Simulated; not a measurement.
# TiBrO: magnetic states

The task, for TiBrO: make a base run at the listed cell, then find which magnetic order is lowest.

Method: DFT PBE, scalar-relativistic, plane waves, PAW.

2 further runs of the same task are left out: 2 that didn't finish. Runs told in other sessions of the task aren't counted.

## (1) The structure to begin with

The structure is orthorhombic, space group Pmmn (No. 59). The conventional cell has a = 3.487 Å, b = 3.787 Å, c = 8.529 Å, α = 90.00°, β = 90.00°, γ = 90.00°. Around Ti (site symmetry mm2) lie 4 O at 1.95 to 2.24 Å and 2 Br at 2.54 Å. Around Br (site symmetry mm2) lie 2 Ti at 2.54 Å. Around O (site symmetry mm2) lie 4 Ti at 1.95 to 2.24 Å.

As a file:

```cif
data_structure
_symmetry_space_group_name_H-M 'Pmmn:1'
_symmetry_Int_Tables_number 59
_cell_length_a 3.4870
_cell_length_b 3.7870
_cell_length_c 8.5290
_cell_angle_alpha 90.000
_cell_angle_beta 90.000
_cell_angle_gamma 90.000
_cell_volume 112.63
loop_
_atom_site_label
_atom_site_type_symbol
_atom_site_symmetry_multiplicity
_atom_site_Wyckoff_symbol
_atom_site_fract_x
_atom_site_fract_y
_atom_site_fract_z
_atom_site_occupancy
Ti1 Ti 2 b 0.00000 0.50000 0.11080 1
Br1 Br 2 a 0.50000 0.50000 0.32800 1
O1 O 2 a 0.50000 0.50000 0.94500 1
```

Source of the structure: the Crystallography Open Database. It is taken as it stands there.

## (2) A first look at the start

The input, input.yaml:

```yaml
crystal:
  lattice:
    - [3.487, 0.0, 0.0]
    - [0.0, 3.787, 0.0]
    - [0.0, 0.0, 8.529]
  atoms:
    - { symbol: Ti, position: [0.0, 0.5, 0.1108], spin: 1.0 }
    - { symbol: Ti, position: [0.5, 0.0, 0.8892], spin: 1.0 }
    - { symbol: Br, position: [0.5, 0.5, 0.328] }
    - { symbol: Br, position: [0.0, 0.0, 0.672] }
    - { symbol: O, position: [0.5, 0.5, 0.945] }
    - { symbol: O, position: [0.0, 0.0, 0.055] }
basis:
  ecutwfc: 420
kpoints:
  mp_grid: { grid: [6, 6, 2] }
hamiltonian:
  xc: pbe
scf:
  occupations: { method: gaussian, width: 0.1 }
output:
  forces: true
  stress: true
  eigenvalues: true
  populations: true
magnetization:
  spin_polarized: true
```

Command:

```bash
$ dft run input.yaml --threads 1 --pin off --max-ram 2560MiB --backend cpu --events-out ev --progress --plain --runs-dir out
```

The program printed, cut to the lines that bear on the results:

```text
[...]
SCF converged after 11 iterations
Magnetization: 2.0000 μB (26.0000 up, 24.0000 down)
Absolute magnetization: 2.0577 μB (∫|ρ↑−ρ↓|, with the PAW one-centre terms)
Spin contamination: 0.0082 ħ² per cell (⟨S²⟩ above its minimum at these occupations)
Per-site moments (μB) at R_I (Å): [(0.6448527829810964, 0.8053623191988615), (0.6448527829810965, 0.8053623191988614), (0.0015506926609833967, 1.0493682232365733), (0.001550692660983305, 1.0493682232365729), (0.000873614114544452, 0.8053623191988614), (0.0008736141145444557, 0.8053623191988615)]
Free energy (F): -11708.186339 eV
[...]
E sigma→0 (E₀):  -11708.177014 eV
Entropy (-TS):   -0.018650 eV (-3.108 meV/atom)
[...]
  atom   4  Br     0.00000000     0.00000000    -0.12891848
  atom   5  O      0.00000000     0.00000000     0.27892187
  atom   6  O      0.00000000     0.00000000    -0.27892187
[...]
--- Stress (GPa, compression-positive) ---
       -0.031239       0.000000       0.000000
        0.000000       2.964825       0.000000
        0.000000       0.000000       0.819543
  P = ⅓ Tr σ = 1.2510 GPa (12.510 kbar)
--- Band table (eV; the first three rows and the last of 64) ---
[...]
--- Löwdin populations: 6 sites ---
  site symbol       q [e]    m [muB]
     0     Ti     10.9711     0.9940
     1     Ti     10.9711     0.9940
     2     Br      7.2089    -0.0030
     3     Br      7.2089    -0.0030
     4      O      6.7236    -0.0033
     5      O      6.7236    -0.0033
  spilling = 0.003858 (of n_electrons = 50.000000)
```

It took 16 s on 1 thread of Intel Xeon at 2.80GHz (Skylake/Cascade Lake), shared host; peak memory 0.55 GiB.

Site by site:

```
atom  moment in the atom's sphere (μB)  Löwdin electrons
 Ti1                              0.64             10.97
 Ti2                              0.64             10.97
 Br3                              0.00              7.21
 Br4                              0.00              7.21
  O5                              0.00              6.72
  O6                              0.00              6.72
```

The Löwdin counts miss 0.19 of the 50 electrons, which the atomic orbitals do not span, so they are no charges.

Read-out: pressure 1.3 GPa, largest force 0.54 eV/Å, gap on this mesh none (metal). By this gap the next run takes a mesh of 10×10×4.

## (3) The base run

input.yaml: that of step 2 with these lines changed.

```diff
@@ -6,4 +6,4 @@
   atoms:
-    - { symbol: Ti, position: [0.0, 0.5, 0.1108], spin: 1.0 }
-    - { symbol: Ti, position: [0.5, 0.0, 0.8892], spin: 1.0 }
+    - { symbol: Ti, position: [0.0, 0.5, 0.1108], spin: 0.71 }
+    - { symbol: Ti, position: [0.5, 0.0, 0.8892], spin: 0.71 }
     - { symbol: Br, position: [0.5, 0.5, 0.328] }
@@ -15,3 +15,3 @@
 kpoints:
-  mp_grid: { grid: [6, 6, 2] }
+  mp_grid: { grid: [10, 10, 4] }
 hamiltonian:
```

Command:

```bash
$ dft run input.yaml --threads 1 --pin off --max-ram 2560MiB --backend cpu --events-out ev --progress --plain --runs-dir out
```

The program printed:

```text
Warning: RAYON_NUM_THREADS=1 ignored (pool sized by the plan → 1); use --threads N
Engine: dft, x86_64-unknown-linux-gnu
Pseudopotentials: kind: paw
Pseudopotential: Ti, paw, valence charge 12, recommended cutoff 420 eV (normal), Ti.paw
Pseudopotential: Br, paw, valence charge 7, recommended cutoff 420 eV (normal), Br.paw
Pseudopotential: O, paw, valence charge 6, recommended cutoff 420 eV (normal), O.paw
Functional definition: PBE
  parameter kappa = 0.804
  parameter beta = 0.06672455060314922
  exchange = pbe_x(kappa = kappa, mu = beta*pi^2/3)
  correlation = pbe_c(beta = beta)
Crystal: 6 atoms, lattice volume = 112.628 Å³
Basis set: ecut = 420 eV, 2215 PW (Γ), exchange–correlation on 48×54×120 points (8 copies of the dense FFT grid, shifted against one another)
Bands: 32, of which v1, the nominal top of the filled ones, is band 25 counted from 1 (24 counted from 0)
Symmetry: 8 space group operations
Space group: Pmmn (ITA 59), of the structure as read, at distance tolerance 4.8e-5 Å
Magnetic group: BNS 59.405 (UNI 503), of the structure as read, at distance tolerance 4.8e-5 Å
k-points: 108 of 400
Non-local potential: Ti, projectors of the file, l = 0: 3, l = 1: 2, l = 2: 3, l = 3: 1
Non-local potential: Br, projectors of the file, l = 0: 2, l = 1: 2, l = 2: 2
Non-local potential: O, projectors of the file, l = 0: 2, l = 1: 2, l = 2: 1
PAW form: soft (Blöchl's): semilocal exchange-correlation on the pseudo side does not see the compensation charge
PAW one-centre angular grid: Ti, 590 points (default); XC on 64 Gauss nodes
PAW one-centre angular grid: Br, 110 points (default); XC on 64 Gauss nodes
PAW one-centre angular grid: O, 110 points (default); XC on 64 Gauss nodes
Initial density: superposition of atomic densities (chi_scale 0.1, normalization cell, long waves kept (reshape's long-wave potential 0.10 eV rms))
Starting moments: Σ|m| = 1.42 μB on 2 of 6 sites
Initial wavefunctions: pseudopotential atomic-orbital guess
Functional: x = pbe(κ = 0.804, μ = 0.2195149727645171), c = pbe(β = 0.06672455060314922)
SCF iter   1: F=—  HF=-11708.145594 eV  |F-HF|=—  |Δ(HF+E_count)|=         —  Δρ=3.13e-2 (↑3.13e-2 ↓1.71e-2)  dr2=3.61e0  dr2_m=2.15e-1  M=1.962 μB ∫|m|=2.016 μB  β_m=0.30  ethr=3.10e-3  ⟨swp⟩=6.2  Hψ=30860  notcnv=0
Mixer restart at iter 1: flushing history
preconditioner: auto → Kerker (q_TF=auto, 2.383 Å⁻¹)  [metal: Δε(μ)=0.005 eV  Ē_g=8.526 eV  σ=0.100 eV  W_gap=0.03  n_scr=26 (ndim 8)  ℏωp=20.1 eV  f_vac=0.030  D(μ)=5.21/eV (n_scr^D=54)]
spin=Collinear: Kerker preconditioning applied to the charge; magnetization (m = ρ↑ − ρ↓) channel mixes plain (no charge-response kernel on spin).
SCF iter   2: F=—  HF=-11708.357876 eV  |F-HF|=—  |Δ(HF+E_count)|=   2.12e-1  Δρ=2.22e-2 (↑2.22e-2 ↓1.29e-2)  dr2=2.27e0  dr2_m=1.13e-1  M=1.988 μB ∫|m|=2.041 μB  β_m=0.65  ethr=3.10e-3  ⟨swp⟩=2.0  Hψ=9713  notcnv=0  defer=254
SCF iter   3: F=—  HF=-11708.213814 eV  |F-HF|=—  |Δ(HF+E_count)|=   1.44e-1  Δρ=4.81e-3 (↑4.81e-3 ↓4.19e-3)  dr2=2.72e-1  dr2_m=2.18e-3  M=2.000 μB ∫|m|=2.064 μB  β_m=0.71  ethr=3.10e-3  ⟨swp⟩=2.2  Hψ=10628  notcnv=0  defer=254
SCF iter   4: F=—  HF=-11708.182715 eV  |F-HF|=—  |Δ(HF+E_count)|=   3.11e-2  Δρ=3.32e-3 (↑3.32e-3 ↓2.79e-3)  dr2=1.14e-1  dr2_m=7.89e-4  M=2.000 μB ∫|m|=2.062 μB  β_m=0.75  ethr=5.45e-4  ⟨swp⟩=2.9  Hψ=12542  notcnv=0  defer=267
SCF iter   5: F=—  HF=-11708.182460 eV  |F-HF|=—  |Δ(HF+E_count)|=   2.55e-4  Δρ=1.29e-3 (↑1.29e-3 ↓1.24e-3)  dr2=2.36e-2  dr2_m=7.46e-5  M=2.000 μB ∫|m|=2.062 μB  β_m=0.85  ethr=2.28e-4  ⟨swp⟩=2.0  Hψ=10942  notcnv=0  defer=267
SCF iter   6: F=—  HF=-11708.182508 eV  |F-HF|=—  |Δ(HF+E_count)|=   4.79e-5  Δρ=6.61e-4 (↑6.61e-4 ↓5.09e-4)  dr2=4.91e-3  dr2_m=4.49e-5  M=2.000 μB ∫|m|=2.060 μB  β_m=0.92  ethr=4.72e-5  ⟨swp⟩=2.0  Hψ=9478  notcnv=0  defer=267
SCF iter   7: F=—  HF=-11708.183257 eV  |F-HF|=—  |Δ(HF+E_count)|=   7.49e-4  Δρ=3.36e-4 (↑3.36e-4 ↓1.92e-4)  dr2=5.20e-4  dr2_m=2.02e-5  M=2.000 μB ∫|m|=2.059 μB  β_m=0.96  ethr=9.82e-6  ⟨swp⟩=2.0  Hψ=9188  notcnv=0  defer=267
SCF iter   8: F=—  HF=-11708.183423 eV  |F-HF|=—  |Δ(HF+E_count)|=   1.66e-4  Δρ=1.20e-4 (↑1.20e-4 ↓8.88e-5)  dr2=6.22e-5  dr2_m=3.65e-6  M=2.000 μB ∫|m|=2.059 μB  β_m=0.98  ethr=1.04e-6  ⟨swp⟩=2.4  Hψ=11909  notcnv=0  defer=267
SCF iter   9: F=—  HF=-11708.183447 eV  |F-HF|=—  |Δ(HF+E_count)|=   2.40e-5  Δρ=3.68e-5 (↑3.68e-5 ↓2.77e-5)  dr2=5.82e-6  dr2_m=1.95e-7  M=2.000 μB ∫|m|=2.060 μB  β_m=0.99  ethr=1.24e-7  ⟨swp⟩=2.0  Hψ=9681  notcnv=0  defer=267
SCF iter  10: F=—  HF=-11708.183452 eV  |F-HF|=—  |Δ(HF+E_count)|=   5.14e-6  Δρ=1.42e-5 (↑1.42e-5 ↓8.23e-6)  dr2=5.70e-7  dr2_m=3.34e-8  M=2.000 μB ∫|m|=2.060 μB  β_m=1.00  ethr=1.16e-8  ⟨swp⟩=2.2  Hψ=10765  notcnv=0  defer=267
SCF iter  11: F=—  HF=-11708.183452 eV  |F-HF|=—  |Δ(HF+E_count)|=   3.78e-7  Δρ=3.92e-6 (↑3.92e-6 ↓3.36e-6)  dr2=6.94e-8  dr2_m=1.04e-9  M=2.000 μB ∫|m|=2.060 μB  β_m=1.00  ethr=1.14e-9  ⟨swp⟩=2.1  Hψ=12270  notcnv=0  defer=267
SCF iter  12: F=-11708.183452 eV  HF=-11708.183452 eV  |F-HF|=6.93e-9  |Δ(HF+E_count)|=   3.95e-8  Δρ=1.63e-6 (↑1.63e-6 ↓1.21e-6)  dr2=1.11e-8  dr2_m=3.10e-10  M=2.000 μB ∫|m|=2.060 μB  ethr=1.39e-10  ⟨swp⟩=6.8  Hψ=29008  notcnv=0
SCF 1 converged in 12 iterations: F = -11708.183452 eV  dr2 = 1.11e-8
SCF converged after 12 iterations
Magnetization: 2.0000 μB (26.0000 up, 24.0000 down)
Absolute magnetization: 2.0608 μB (∫|ρ↑−ρ↓|, with the PAW one-centre terms)
Spin contamination: 0.0082 ħ² per cell (⟨S²⟩ above its minimum at these occupations)
Per-site moments (μB) at R_I (Å): [(0.6463124873216856, 0.8053623191988615), (0.6463124873216856, 0.8053623191988614), (0.0016124613409530337, 1.0493682232365733), (0.0016124613409527779, 1.0493682232365729), (-0.00031424183973876533, 0.8053623191988614), (-0.00031424183973881883, 0.8053623191988615)]
Free energy (F): -11708.183452 eV
Harris-Foulkes:  -11708.183452 eV  (|F-HF|=6.93e-9)
Internal energy: -11708.161263 eV  (E = F + TS)
E sigma→0 (E₀):  -11708.172358 eV
Entropy (-TS):   -0.022189 eV (-3.698 meV/atom)
Fermi energy:    8.028757 eV
--- Per-component energies (eV) ---
  E_band       = -512.501668
  E_kinetic    = 1162.112104
  E_local      = -5790.166422  (includes V_loc(G=0)·N_el)
  E_nonlocal   = 252.770106
  E_hartree    = 2468.951990
  E_xc         = -872.106490
  E_vxc        = -640.110577  (∫ρ·V_xc dr)
  E_paw        = -6904.268709  (= ΣΔE_a)
  E_vpaw       = -435.017920  (= ΣTr[D̂ρ^β])
  E_aug_tail   = 0.005245  (compensation charges beyond the density's cutoff)
  E_ewald      = -2025.459087
  E_smearing   = -0.022189  (= −TS)
  E_closure    = 0.000000  (closes the sum)
  Σ components = -11708.183452   (vs F -11708.183452, Δ=0.00e0)
--- Forces (eV/Å), atoms counted from 1 ---
  atom   1  Ti     0.00000000     0.00000000    -0.50551886
  atom   2  Ti     0.00000000     0.00000000     0.50551886
  atom   3  Br     0.00000000     0.00000000     0.12133343
  atom   4  Br     0.00000000     0.00000000    -0.12133343
  atom   5  O      0.00000000     0.00000000     0.27604970
  atom   6  O      0.00000000     0.00000000    -0.27604970
  max |Σ_I F_I| component: 0.00e0 eV/Å
--- Stress (GPa, compression-positive) ---
        0.146673       0.000000       0.000000
        0.000000       2.867595       0.000000
        0.000000       0.000000       0.861326
  P = ⅓ Tr σ = 1.2919 GPa (12.919 kbar)
--- Band table (eV; the first three rows and the last of 216) ---
  k-point 0 ↑: bands = ["-50.6443", "-50.6131", "-27.0416", "-26.9441", "-26.9423", "-26.8774", "-26.8208", "-26.8011", "-12.4401", "-11.6806", "-8.3568", "-8.1761", "1.2485", "1.3904", "1.6757", "1.7850", "2.9537", "3.4458", "3.6478", "4.4910", "4.5036", "4.6420", "4.9147", "4.9932", "7.2004", "7.3295", "7.4523", "8.2753", "9.1709", "9.3531", "9.9255", "10.0090"]
  k-point 1 ↑: bands = ["-50.6443", "-50.6131", "-27.0416", "-26.9441", "-26.9423", "-26.8774", "-26.8208", "-26.8011", "-12.4398", "-11.6806", "-8.3763", "-8.1556", "1.2486", "1.2625", "1.7687", "1.7854", "3.1653", "3.4329", "3.6470", "4.2638", "4.5589", "4.6329", "4.9275", "4.9335", "7.2086", "7.3296", "7.4535", "8.2752", "9.1267", "9.3929", "9.8950", "9.9266"]
  k-point 2 ↑: bands = ["-50.6443", "-50.6131", "-27.0416", "-26.9441", "-26.9423", "-26.8774", "-26.8208", "-26.8011", "-12.4396", "-11.6806", "-8.3928", "-8.1383", "1.1767", "1.2484", "1.7858", "1.8189", "3.4208", "3.5794", "3.6463", "3.8251", "4.6245", "4.6619", "4.8382", "4.9396", "7.2180", "7.3296", "7.4528", "8.2752", "9.0929", "9.4224", "9.8760", "9.9096"]
  k-point 107 ↓: bands = ["-49.7717", "-49.7717", "-26.5389", "-26.5389", "-25.9011", "-25.9011", "-25.8796", "-25.8796", "-11.3952", "-11.3952", "-7.7269", "-7.7269", "0.4345", "0.4345", "2.1996", "2.1996", "2.5648", "2.5648", "2.5747", "2.5747", "3.6881", "3.6881", "4.1134", "4.1134", "8.7809", "8.7809", "9.5294", "9.5294", "9.8904", "9.8904", "10.3835", "10.3835"]
--- Löwdin populations: 6 sites ---
  site symbol       q [e]    m [muB]
     0     Ti     10.9711     0.9953
     1     Ti     10.9711     0.9953
     2     Br      7.2089    -0.0029
     3     Br      7.2089    -0.0029
     4      O      6.7236    -0.0046
     5      O      6.7236    -0.0046
  spilling = 0.003855 (of n_electrons = 50.000000)
```

Wall time 55 s (1 thread of Intel Xeon at 2.80GHz (Skylake/Cascade Lake), shared host); peak memory 0.83 GiB.

Site by site:

```
atom  moment in the atom's sphere (μB)  Löwdin electrons
 Ti1                              0.65             10.97
 Ti2                              0.65             10.97
 Br3                              0.00              7.21
 Br4                              0.00              7.21
  O5                              0.00              6.72
  O6                              0.00              6.72
```

The Löwdin counts miss 0.19 of the 50 electrons, which the atomic orbitals do not span, so they are no charges.

Result: -1951.3621 eV/atom at zero smearing, pressure 1.29 GPa, largest force 0.506 eV/Å and no gap on the mesh. Site moments in spheres: Ti +0.65 (×2) μB; cell moment 2.00 μB.

[end of part 1 of 4]
